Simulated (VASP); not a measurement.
## AlAs: single point with PBE

The system is AlAs.

```
Al As
1.0
     4.00239    0.00000    0.00000
    -2.00120    3.46617    0.00000
     0.00000    0.00000    6.05158
Al As
2 2
Direct
  0.33333 0.66667 0.00068
  0.66667 0.33333 0.50068
  0.33333 0.66667 0.37532
  0.66667 0.33333 0.87532
```

Measurements of this composition are mostly on another form, of space group No. 216.

The cell isn't the ideal one: strain +0.000 along x and y, -0.080 along z, atoms carried along.

| Quantity | Value |
| --- | --- |
| Program | VASP 6.6.1 |
| Task | single point |
| Functional | PBE |
| Potentials or basis | VASP PAW PBE potentials, release 64 (Al, As) |
| Cutoff | 520 eV |
| k mesh | 9 × 9 × 4 |
| Occupations | gaussian, width 0.05 eV |
| Spin | no spin polarisation |

```
Pressure               : 10.9 GPa
Largest force          : 1.360 eV/Å
Band gap on the k mesh : 1.25 eV, direct
```

Forces in eV/Å, atoms in the order of the input:
```
Al   0.000  0.000 -1.360
Al   0.000  0.000 -1.360
As   0.000  0.000  1.360
As   0.000  0.000  1.360
```

Stress tensor (GPa, compression positive):
```
 4.45  0.00  0.00
 0.00  4.45  0.00
 0.00  0.00 23.82
```

Levels at points of the mesh, in eV from the valence-band top:
```
           k point  band 4  band 5  band 6  band 7  band 8  band 9  band 10  band 11  band 12  band 13
(0.00, 0.00, 0.00)   -1.49   -1.49   -0.11   -0.11    0.00    1.25     2.68     3.66     3.66     5.65
(0.00, 0.00, 0.50)   -3.45   -0.89   -0.89   -0.89   -0.89    2.35     2.35     4.30     4.30     4.30
```

Run time: 69 s on 1 thread of AMD EPYC 7R13 Processor (Zen 3), with other jobs on the host, peak memory 0.18 GiB.

Caveat: an odd mesh through Γ misses points on the zone boundary, where band edges often lie; forces of over 1 eV/Å show positions far from the minimum, so gaps and moduli don't describe the material at rest.
